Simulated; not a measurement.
# SnP: short molecular dynamics

Aim: for SnP, follow short trajectories in a supercell.

Method: DFT PBEsol, scalar-relativistic, plane waves, PAW.

## Step 1: Starting point

The structure is tetragonal, space group I4mm (No. 107). Conventional cell: a = 3.831 Å, b = 3.831 Å, c = 5.963 Å, α = 90.00°, β = 90.00°, γ = 90.00°. Sn (site symmetry 4mm) has 5 P at 2.55 to 2.74 Å as nearest neighbours. P (site symmetry 4mm) has 5 Sn at 2.55 to 2.74 Å as nearest neighbours.

Structure file:

```
CELL_PARAMETERS angstrom
7.66200 0.00000 0.00000
0.00000 -7.66200 0.00000
-3.83100 3.83100 -5.96300
ATOMIC_POSITIONS crystal
Sn 0.00000 0.50000 0.50000
Sn 0.00000 0.50000 0.00000
Sn 0.50000 0.50000 0.50000
Sn 0.50000 0.50000 0.00000
Sn 0.00000 0.00000 0.50000
Sn 0.00000 0.00000 0.00000
Sn 0.50000 0.00000 0.50000
Sn 0.50000 0.00000 0.00000
P 0.78600 0.28600 0.07200
P 0.78600 0.28600 0.57200
P 0.28600 0.28600 0.07200
P 0.28600 0.28600 0.57200
P 0.78600 0.78600 0.07200
P 0.78600 0.78600 0.57200
P 0.28600 0.78600 0.07200
P 0.28600 0.78600 0.57200
```

The cell is taken as given, not relaxed at this level.

## Step 2: Reference: the perfect supercell

input.yaml reads:

```yaml
crystal:
  lattice:
    - [7.662, 0.0, 0.0]
    - [0.0, -7.662, 0.0]
    - [-3.831, 3.831, -5.963]
  atoms:
    - { symbol: Sn, position: [0.0, 0.5, 0.5] }
    - { symbol: Sn, position: [0.0, 0.5, 0.0] }
    - { symbol: Sn, position: [0.5, 0.5, 0.5] }
    - { symbol: Sn, position: [0.5, 0.5, 0.0] }
    - { symbol: Sn, position: [0.0, 0.0, 0.5] }
    - { symbol: Sn, position: [0.0, 0.0, 0.0] }
    - { symbol: Sn, position: [0.5, 0.0, 0.5] }
    - { symbol: Sn, position: [0.5, 0.0, 0.0] }
    - { symbol: P, position: [0.786, 0.286, 0.072] }
    - { symbol: P, position: [0.786, 0.286, 0.572] }
    - { symbol: P, position: [0.286, 0.286, 0.072] }
    - { symbol: P, position: [0.286, 0.286, 0.572] }
    - { symbol: P, position: [0.786, 0.786, 0.072] }
    - { symbol: P, position: [0.786, 0.786, 0.572] }
    - { symbol: P, position: [0.286, 0.786, 0.072] }
    - { symbol: P, position: [0.286, 0.786, 0.572] }
  symmetry: { detect: false }
basis:
  ecutwfc: 420
kpoints:
  mp_grid: { grid: [2, 2, 2], shift: [0.5, 0.5, 0.5] }
hamiltonian:
  xc: pbesol
scf:
  occupations: { method: gaussian, width: 0.1 }
output:
  forces: true
  stress: true
  eigenvalues: true
```

Launch:

```
$ dft run input.yaml --threads 4 --pin off --max-ram 5120MiB --backend cpu --events-out ev --progress --plain --runs-dir out
```

What it wrote, shortened:

```text
Warning: RAYON_NUM_THREADS=4 ignored (pool sized by the plan → 4); use --threads N
[...]
Pseudopotentials: kind: paw
Pseudopotential: Sn, paw, valence charge 14, recommended cutoff 420 eV (normal), Sn.paw
Pseudopotential: P, paw, valence charge 5, recommended cutoff 420 eV (normal), P.paw
Functional definition: PBEsol
[...]
Crystal: 16 atoms, lattice volume = 350.065 Å³
Basis set: ecut = 420 eV, 6879 PW (Γ), exchange–correlation on 108×108×108 points (8 copies of the dense FFT grid, shifted against one another)
Bands: 92, of which v1, the nominal top of the filled ones, is band 76 counted from 1 (75 counted from 0)
Symmetry: 1 space group operations
k-points: 4 of 8 (time reversal used)
[...]
SCF iter   1: F=—  HF=-53518.864281 eV  |F-HF|=—  |Δ(HF+E_count)|=         —  Δρ=5.58e-3  dr2=1.75e-1  ethr=1.77e-3  ⟨swp⟩=10.2  Hψ=1720  notcnv=0  defer=2
[...]
SCF iter   7: F=-53518.799356 eV  HF=-53518.799356 eV  |F-HF|=4.36e-8  |Δ(HF+E_count)|=   3.03e-7  Δρ=3.57e-6  dr2=7.14e-8  ethr=6.58e-11  ⟨swp⟩=12.8  Hψ=2261  notcnv=0
[...]
SCF converged after 7 iterations
Free energy (F): -53518.799356 eV
[...]
E sigma→0 (E₀):  -53518.757024 eV
Entropy (-TS):   -0.084664 eV (-5.292 meV/atom)
Fermi energy:    10.231779 eV
[...]
--- Forces (eV/Å), atoms counted from 1 ---
  atom   1  Sn     0.00000018     0.00000002    -0.47467608
  atom   2  Sn    -0.00000040    -0.00000020    -0.47463535
  atom   3  Sn    -0.00000106     0.00000011    -0.47467586
  atom   4  Sn    -0.00000027    -0.00000043    -0.47463453
  atom   5  Sn     0.00000083    -0.00000056    -0.47467632
  atom   6  Sn    -0.00000059    -0.00000092    -0.47463607
  atom   7  Sn    -0.00000118    -0.00000054    -0.47467587
  atom   8  Sn    -0.00000004    -0.00000044    -0.47463445
[...]
--- Stress (GPa, compression-positive) ---
        0.180307      -0.047794      -0.000000
       -0.047794       0.180310      -0.000001
       -0.000000      -0.000001       1.034256
  P = ⅓ Tr σ = 0.4650 GPa (4.650 kbar)
--- Band table (eV) ---
[...]
```

Run time: 7.9 s. Hardware: 4 threads of Arm Neoverse N1, shared host; peak memory 0.85 GiB.

## Step 3: The perfect supercell under the smearing of the next run

input.yaml: that of step 2 with these lines changed.

```diff
@@ -22,3 +22,2 @@
     - { symbol: P, position: [0.286, 0.786, 0.572] }
-  symmetry: { detect: false }
 basis:
@@ -30,3 +29,3 @@
 scf:
-  occupations: { method: gaussian, width: 0.1 }
+  occupations: { method: fermi_dirac, width: 0.1551 }
 output:
```

Launch:

```
$ dft run input.yaml --threads 4 --pin off --max-ram 5120MiB --backend cpu --events-out ev --progress --plain --runs-dir out
```

What it wrote, shortened:

```text
[...]
SCF converged after 8 iterations
Free energy (F): -53519.170478 eV
[...]
E sigma→0 (E₀):  -53518.857039 eV
Entropy (-TS):   -0.626877 eV (-39.180 meV/atom)
Fermi energy:    10.211746 eV
[...]
--- Forces (eV/Å), atoms counted from 1 ---
  atom   1  Sn     0.00000000     0.00000000    -0.40545751
  atom   2  Sn     0.00000000     0.00000000    -0.40545751
  atom   3  Sn     0.00000000     0.00000000    -0.40545751
  atom   4  Sn     0.00000000     0.00000000    -0.40545751
  atom   5  Sn     0.00000000     0.00000000    -0.40545751
  atom   6  Sn     0.00000000     0.00000000    -0.40545751
  atom   7  Sn     0.00000000     0.00000000    -0.40545751
  atom   8  Sn     0.00000000     0.00000000    -0.40545751
[...]
--- Stress (GPa, compression-positive) ---
       -0.005792       0.039385       0.000000
        0.039385      -0.005792       0.000000
        0.000000       0.000000       1.436317
  P = ⅓ Tr σ = 0.4749 GPa (4.749 kbar)
--- Band table (eV) ---
[...]
```

Wall time 6.1 s (4 threads of Arm Neoverse N1, shared host); peak memory 0.76 GiB.

## Step 4: Dynamics at 1800 K

27 steps of 3 fs with a Langevin thermostat and barostat, velocities drawn for 1800 K, at 1.06 times the reference volume, target pressure 0 GPa.

input.yaml: that of step 3 with these lines changed.

```diff
@@ -2,5 +2,5 @@
   lattice:
-    - [7.662, 0.0, 0.0]
-    - [0.0, -7.662, 0.0]
-    - [-3.831, 3.831, -5.963]
+    - [7.8122734454, 0.0, 0.0]
+    - [0.0, -7.8122734454, 0.0]
+    - [-3.9061367227, 3.9061367227, -6.0799512601]
   atoms:
@@ -30,2 +30,4 @@
   occupations: { method: fermi_dirac, width: 0.1551 }
+  lower_state_search: "off"
+  convergence: { dr2_threshold: 1.0e-07 }
 output:
@@ -33,2 +35,10 @@
   stress: true
-  eigenvalues: true
+md:
+  timestep: 3.0
+  n_steps: 27
+  ensemble: npt_langevin
+  temperature: 1800.0
+  initial_velocities: maxwell_boltzmann
+  seed: 96905
+  friction: 0.02
+  pressure: 0.0
```

Launch:

```
$ dft run input.yaml --threads 4 --pin off --max-ram 5120MiB --backend cpu --events-out ev --progress --plain --runs-dir out
```

What it wrote, shortened:

```text
Warning: md: disabling space-group detection — thermal motion breaks the input geometry's symmetry, so no spatial operation reduces the k-mesh or symmetrises the density; time reversal is kept, so that k and −k are solved as one point where they differ and the mesh holds both, and exact [...]
Warning: md.ensemble: scf.convergence.dr2_threshold = 1e-7 eV (the SCF's general default) is looser than the 8e-8 eV advised for a trajectory that moves its cell on the stress, at its friction, temperature and timestep (5e-9 eV for each atom of the cell: 16). What an SCF threshold leaves [...]
Warning: RAYON_NUM_THREADS=4 ignored (pool sized by the plan → 4); use --threads N
band count auto-derived: 95 (N_el = 152.0; filled up to band 76; 92 by the electrons, moments and atoms)
[...]
[... 4 set-up lines as earlier in the session ...]
[...]
Crystal: 16 atoms, lattice volume = 371.069 Å³
Basis set: ecut = 420 eV (smoothed over ±3.0 %; plane waves to 437.0 eV, density to 1747.9 eV), 7689 PW (Γ), exchange–correlation on 108×108×120 points (8 copies of the dense FFT grid, shifted against one another)
Bands: 95, of which v1, the nominal top of the filled ones, is band 76 counted from 1 (75 counted from 0)
[... 1 set-up line as earlier in the session ...]
k-points: 4 of 8 (time reversal used)
[...]
SCF iter   1: F=—  HF=-53519.034386 eV  |F-HF|=—  |Δ(HF+E_count)|=         —  Δρ=5.38e-3  dr2=1.91e-1  ethr=1.77e-3  ⟨swp⟩=9.5  Hψ=1719  notcnv=0
[...]
md step     0: t =     0.00 fs  T =  1687.5 K  F+E_penalty+E_count = -53518.96321780 eV  E_kin = 3.490020 eV  conserved = -53516.39090071 eV  P_inst = -2.4065 GPa  V = 371.0693 Å³  selection 1  (7 SCF iters)
[...]
md step     1: t =     3.00 fs  T =  1583.3 K  F+E_penalty+E_count = -53518.93030931 eV  E_kin = 3.274531 eV  conserved = -53516.39048011 eV  P_inst = -2.3596 GPa  V = 371.0177 Å³  selection 1  (7 SCF iters)
[...]
SCF iter   6: F=—  HF=-53518.859589 eV  |F-HF|=—  |Δ(HF+E_count)|=   3.02e-7  Δρ=5.11e-6  dr2=2.37e-7  ethr=1.40e-9  ⟨swp⟩=3.0  Hψ=804  notcnv=0
```

## Step 5: The output, continued: dynamics (npt_langevin) at 1800 K, volume x 1.06

Output, continued, shortened:

```text
SCF iter   7: F=-53518.859589 eV  HF=-53518.859589 eV  |F-HF|=1.23e-8  |Δ(HF+E_count)|=   2.37e-8  Δρ=1.78e-6  dr2=2.12e-8  ethr=6.58e-11  ⟨swp⟩=5.0  Hψ=1269  notcnv=0
[...]
md step     2: t =     6.00 fs  T =  1480.5 K  F+E_penalty+E_count = -53518.85958853 eV  E_kin = 3.061949 eV  conserved = -53516.38986661 eV  P_inst = -2.2112 GPa  V = 370.7198 Å³  selection 1  (7 SCF iters)
[...]
md step     8: t =    24.00 fs  T =  1348.8 K  F+E_penalty+E_count = -53517.60337988 eV  E_kin = 2.789487 eV  conserved = -53516.39173750 eV  P_inst = 0.3318 GPa  V = 367.4042 Å³  selection 1  (6 SCF iters)
[...]
md step    14: t =    42.00 fs  T =   810.0 K  F+E_penalty+E_count = -53516.31101221 eV  E_kin = 1.675221 eV  conserved = -53516.38596929 eV  P_inst = 2.4464 GPa  V = 363.2480 Å³  selection 1  (6 SCF iters)
[...]
  atom   4  Sn    -0.37189130     0.68133769     0.04840171
  atom   5  Sn    -0.73684167     0.36254273    -1.46098883
  atom   6  Sn    -0.20028327    -0.96342415     0.32727415
  atom   7  Sn    -0.08483339    -0.72128109    -0.41168418
  atom   8  Sn    -0.38280303     0.04003761    -1.03398475
[...]
--- Stress (GPa, compression-positive) ---
        3.457957       1.186208       0.371804
        1.186208       2.259714      -0.091662
        0.371804      -0.091662      -0.207757
  P = ⅓ Tr σ = 1.8366 GPa (18.366 kbar)
--- MD trajectory: 27 steps, t = 0.0 → 81.0 fs ---
  final state: T = 1672.8 K   F+E_penalty+E_count = -53516.98078189 eV   E_kin = 3.459553 eV
  conserved energy: peak-to-peak 1.370e-2 eV (8.564e-4 eV/atom) over 81.0 fs
  cell: V = 354.9522 Å³ at the end; means of 28 rows, the approach among them: V = 363.7061 Å³, P_inst = 1.1498 GPa
  mean static stress (GPa): xx 1.4835  yy 0.4836  zz -1.1150  yz 0.3117  xz 0.0227  xy -0.6818
  the result is of one more SCF, on plane waves selected at the last cell: its energy does not rank with the rows'
```

It took 3.7 min on 4 threads of Arm Neoverse N1, shared host; peak memory 1 GiB.

## Step 6: Along the run

Step by step (energy changes from step 0; pressure with its kinetic part):

| time (fs) | T (K) | potential (meV/atom) | pressure (GPa) |
| --- | --- | --- | --- |
| 0.0 | 1688 | 0.0 | -2.4 |
| 3.0 | 1583 | 2.1 | -2.4 |
| 6.0 | 1480 | 6.5 | -2.2 |
| 9.0 | 1679 | 12.9 | -1.8 |
| 12.0 | 1754 | 21.6 | -1.5 |
| 15.0 | 1742 | 33.0 | -1.1 |
| 18.0 | 1797 | 47.7 | -0.6 |
| 21.0 | 1447 | 65.5 | -0.2 |
| 24.0 | 1349 | 85.0 | 0.3 |
| 27.0 | 1087 | 105.3 | 0.8 |
| 30.0 | 899 | 123.4 | 1.3 |
| 33.0 | 1053 | 139.5 | 1.9 |
| 36.0 | 967 | 152.3 | 2.2 |
| 39.0 | 1131 | 160.8 | 2.5 |
| 42.0 | 810 | 165.8 | 2.4 |
| 45.0 | 1000 | 166.3 | 2.6 |
| 48.0 | 964 | 164.5 | 2.6 |
| 51.0 | 1011 | 159.5 | 2.6 |
| 54.0 | 1138 | 149.1 | 2.6 |
| 57.0 | 1422 | 136.2 | 2.5 |
| 60.0 | 1810 | 124.0 | 2.5 |
| 63.0 | 1934 | 115.4 | 2.5 |
| 66.0 | 1832 | 111.7 | 2.3 |
| 69.0 | 1702 | 112.1 | 2.3 |
| 72.0 | 1653 | 115.3 | 2.3 |
| 75.0 | 1703 | 118.4 | 2.5 |
| 78.0 | 1583 | 121.2 | 2.7 |
| 81.0 | 1673 | 123.9 | 2.9 |

Frames as positions (Å) and forces (eV/Å):

```xyz
16
Lattice="7.740 0.000 0.000 0.000 -7.740 0.000 -3.870 3.870 -6.023" Properties=species:S:1:pos:R:3:forces:R:3 pbc="T T T" time_fs=54.0 T_K=1138
Sn   -2.041   -1.786   -3.315    0.067   -1.462    0.870
Sn   -0.123   -3.807    0.174    0.728    0.227   -0.697
Sn    1.736   -1.712   -3.057    2.383   -2.748    0.858
Sn    3.918   -4.083    0.063   -0.115    0.915   -0.496
Sn   -1.897    2.079   -2.975   -0.853   -0.272   -0.446
Sn    0.023   -0.004   -0.089    0.344   -0.627    0.288
Sn    1.812    2.016   -3.004    0.817   -0.124   -0.469
Sn    3.839    0.142   -0.076    1.886   -2.475    0.007
P     6.024   -1.912   -0.327   -1.208   -0.020   -0.687
P     3.792   -0.130   -3.360   -0.249    1.217    0.727
P     1.903   -2.125   -0.424    0.416    0.332    0.061
P    -0.034   -0.271   -3.321   -1.464    2.964   -0.461
P     6.092   -5.819   -0.386   -0.864    0.149   -0.165
P     3.682   -3.479   -3.565   -0.116   -1.329    0.511
P     2.106   -6.050   -0.374   -1.844    2.091   -0.103
P    -0.047   -4.018   -3.527    0.071    1.159    0.201
16
Lattice="7.697 0.000 0.000 0.000 -7.697 0.000 -3.849 3.849 -5.991" Properties=species:S:1:pos:R:3:forces:R:3 pbc="T T T" time_fs=81.0 T_K=1673
Sn   -1.948   -1.694   -3.407   -1.455   -1.452    0.645
Sn   -0.030   -3.790    0.153   -0.538   -0.182    0.150
Sn    1.687   -1.779   -3.074    0.667    0.379    0.556
Sn    3.911   -4.001   -0.085   -0.372    0.681    0.048
Sn   -1.901    2.099   -2.904   -0.737    0.363   -1.461
Sn    0.010   -0.007   -0.040   -0.200   -0.963    0.327
Sn    1.769    2.113   -3.064   -0.085   -0.721   -0.412
Sn    3.896   -0.025   -0.079   -0.383    0.040   -1.034
P     5.841   -1.752   -0.137   -0.432   -1.244   -0.842
P     3.787    0.098   -3.253   -0.471    0.115    0.142
P     1.700   -2.140   -0.424    1.274    1.078   -0.310
P    -0.296    0.054   -3.291    1.576    1.074   -0.552
P     6.077   -5.735   -0.471   -1.076    0.007    1.135
P     3.385   -3.691   -3.460    1.562    0.253    0.379
P     1.763   -5.982   -0.423    1.113    1.227    0.246
P    -0.108   -3.592   -3.602   -0.441   -0.653    0.982
```

Pair distribution functions g(r) over the second half, up to half the cell's height:

| r (Å) | P-Sn |
| --- | --- |
| 2.15 | 0.0 |
| 2.25 | 0.3 |
| 2.35 | 0.8 |
| 2.45 | 1.5 |
| 2.55 | 5.8 |
| 2.65 | 5.5 |
| 2.75 | 2.3 |
| 2.85 | 2.5 |
| 2.95 | 2.5 |

## Step 7: Outcome

```
                                                 quantity                 value
               mean temperature, second half (1800 K run)  1446 K, spread 367 K
                  mean pressure, second half (1800 K run)               2.5 GPa
mean potential energy above the perfect cell (1800 K run)          147 meV/atom
                    mean volume, second half (1800 K run)         22.46 Å³/atom
       mean square move, first to last frame (1800 K run)    P 0.09, Sn 0.05 Å²
```

What this shows: Over the second half of the 1800 K run the temperature averages 1446 K, with a standard deviation of 367 K. The trajectories are far too short for converged averages.
